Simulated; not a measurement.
Here is a calculation.

File input.yaml:

```yaml
crystal:
  lattice:
    - [3.20775807, 0.0, 0.0]
    - [0.0, 3.20775807, 0.0]
    - [0.0, 0.0, 3.20775807]
  atoms:
    - { symbol: Au, position: [0.0, 0.0, 0.0] }
    - { symbol: Mn, position: [0.5, 0.5, 0.5], spin: 4.0 }
hamiltonian:
  xc: rpbe
  pseudopotentials: { kind: paw }
magnetization:
  spin_polarized: true
kpoints:
  mp_grid: { grid: [8, 8, 8] }
scf:
  occupations: { method: gaussian, width: 0.05 }
output:
  forces: true
  stress: true
  eigenvalues: true
  write_density: true
  write_potential: true
  elf: true
  volumetric_format: npy
```

Potentials or basis: built-in PAW.

Launch:

```sh
$ dft run input.yaml --threads 2 --pin off --max-ram 5632MiB --backend cpu --events-out ev --progress --plain --runs-dir out
```

**Question.** Predict the site moments.

**Answer.** Au +0.08; Mn +3.94 μB.

**Question.** Estimate the band gap on the k mesh.

**Answer.** None (metal or under the smearing width).

**Question.** What does it give for the pressure?

**Answer.** 4.9 GPa.

**Question.** Predict the absolute moment.

**Answer.** 4.28 μB per cell.

Caveat: the PAW data sets come from PBE, with cores solved anew for the run's functional, which leaves a small shift of forces and pressure. The run has no spin-orbit coupling, so splittings on Au are missing.
